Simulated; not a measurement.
TlI, DFT, LDA, PAW with the program's default frozen-core files, scalar-relativistic, run on 1 thread of Arm Neoverse V2 on a shared host.

The cell is COD entry 9008795, as deposited and not checked against the literature; nothing was relaxed. The listed cell was then made from it by scaling, straining or moving an atom.

Command: `dft run input.yaml --threads 1 --pin off --max-ram 3072MiB --backend cpu --events-out ev --progress --plain --runs-dir out`

```yaml
crystal:
  lattice:
    - [4.2119469463, 0.0, 0.0]
    - [0.0, 4.2119469463, 0.0]
    - [0.0, 0.0, 4.2119469463]
  atoms:
    - { symbol: Tl, position: [0.0, 0.0, 0.0] }
    - { symbol: I, position: [0.5, 0.5, 0.5] }
kpoints:
  mp_grid: { grid: [6, 6, 6] }
scf:
  occupations: { method: fermi_dirac, width: 0.03 }
hamiltonian:
  xc: lda
  pseudopotentials: { kind: paw }
output:
  forces: true
  stress: true
  eigenvalues: true
  efg: { contact_densities: true }
  write_density: true
  write_potential: true
  elf: true
  volumetric_format: npy
```

Problem. How large is the problem that the program sets up?

Solution. 20 irreducible k-points, 1419 plane waves at Γ, 19 bands.

Problem. Estimate the wall time and the peak memory.

Solution. 4.6 s of wall time for 6 SCF iterations, with a peak of 0.39 GiB. Times on shared machines scatter by tens of per cent.

Problem. And the same cell and mesh by crystal-made all-electron datasets, asked for forces, stress, eigenvalues, efg, on the same hardware?

Solution. 4.2 s, peak memory 0.43 GiB.
